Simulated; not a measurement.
An input and the part of its output that reports the observables at the nuclei.

The cell is a Materials Project structure (computed, not necessarily an observed phase).

```yaml
crystal:
  lattice:
    - [9.438248, 0.0, 0.0]
    - [0.0, 6.93265105, 0.0]
    - [0.0, 0.0, 5.19593775]
  atoms:
    - { symbol: Na, position: [0.5, 0.0, 0.0] }
    - { symbol: Na, position: [0.0, 0.0, 0.5] }
    - { symbol: Na, position: [0.5, 0.5, 0.0] }
    - { symbol: Na, position: [0.0, 0.5, 0.5] }
    - { symbol: Na, position: [0.14337533, 0.75, 0.01972099] }
    - { symbol: Na, position: [0.35662467, 0.25, 0.51972099] }
    - { symbol: Na, position: [0.85662467, 0.25, 0.98027901] }
    - { symbol: Na, position: [0.64337533, 0.75, 0.48027901] }
    - { symbol: S, position: [0.82102341, 0.75, 0.98746978] }
    - { symbol: S, position: [0.67897659, 0.25, 0.48746978] }
    - { symbol: S, position: [0.17897659, 0.25, 0.01253022] }
    - { symbol: S, position: [0.32102341, 0.75, 0.51253022] }
    - { symbol: O, position: [0.6640623, 0.75, 0.96726453] }
    - { symbol: O, position: [0.8359377, 0.25, 0.46726453] }
    - { symbol: O, position: [0.3359377, 0.25, 0.03273547] }
    - { symbol: O, position: [0.1640623, 0.75, 0.53273547] }
    - { symbol: O, position: [0.8650148, 0.75, 0.26135715] }
    - { symbol: O, position: [0.6349852, 0.25, 0.76135715] }
    - { symbol: O, position: [0.1349852, 0.25, 0.73864285] }
    - { symbol: O, position: [0.3650148, 0.75, 0.23864285] }
    - { symbol: O, position: [0.87707491, 0.92319249, 0.85959237] }
    - { symbol: O, position: [0.62292509, 0.07680751, 0.35959237] }
    - { symbol: O, position: [0.12292509, 0.42319249, 0.14040763] }
    - { symbol: O, position: [0.37707491, 0.57680751, 0.64040763] }
    - { symbol: O, position: [0.12292509, 0.07680751, 0.14040763] }
    - { symbol: O, position: [0.37707491, 0.92319249, 0.64040763] }
    - { symbol: O, position: [0.87707491, 0.57680751, 0.85959237] }
    - { symbol: O, position: [0.62292509, 0.42319249, 0.35959237] }
kpoints:
  mp_grid: { grid: [3, 3, 4] }
scf:
  occupations: { method: fermi_dirac, width: 0.02 }
hamiltonian:
  xc: r2scan
  pseudopotentials: { kind: paw }
output:
  forces: true
  stress: true
  populations: true
  efg:
    quadrupole_moments_barn: { Na: 0.104, S: -0.0694, O: -0.02558 }
    contact_densities: true
```

```sh
dft run input.yaml --threads 1 --pin off --max-ram 2560MiB --backend cpu --events-out ev --progress --plain --runs-dir out
```

Of the output, the block on the nuclei alone is shown; the set-up, the SCF iterations, energies, forces and stress are cut. One atom of each set with nearly equal values is shown.

```
--- PAW observables at the nuclei: V_zz in 10²¹ V/m², potentials from the cell's mean, atoms counted from 1 ---
  atom   1  Na V_zz =    +0.981435   η = 0.9928   by run symmetry: allowed   C_q = +2.4680 MHz
            electrostatic potential = -978.770210 V   contact ρ = 5892.565507 e/Å³
  atom   5  Na V_zz =    +1.088772   η = 0.9177   by run symmetry: allowed   C_q = +2.7379 MHz
            electrostatic potential = -978.035479 V   contact ρ = 5892.340617 e/Å³
  atom   9  S  V_zz =    +0.382853   η = 0.8970   by run symmetry: allowed   C_q = -0.6425 MHz
            electrostatic potential = -1623.195570 V   contact ρ = 19724.564180 e/Å³
  atom  13  O  V_zz =   +13.435005   η = 0.1322   by run symmetry: allowed   C_q = -8.3098 MHz
            electrostatic potential = -619.270783 V   contact ρ = 2152.102884 e/Å³
  atom  17  O  V_zz =   +13.423401   η = 0.1016   by run symmetry: allowed   C_q = -8.3027 MHz
            electrostatic potential = -619.332759 V   contact ρ = 2152.388247 e/Å³
  atom  21  O  V_zz =   +13.022596   η = 0.0400   by run symmetry: allowed   C_q = -8.0548 MHz
            electrostatic potential = -619.463039 V   contact ρ = 2152.359289 e/Å³
```

Hardware: 1 thread of Intel Xeon Platinum 8488C (Sapphire Rapids) (x86_64; 48 cores open to the job, memory cap 2.5 GiB, no GPU), a shared host with a load of 0.7 a core. Wall time 87 s, CPU time 87 s, peak memory 1.4 GiB.
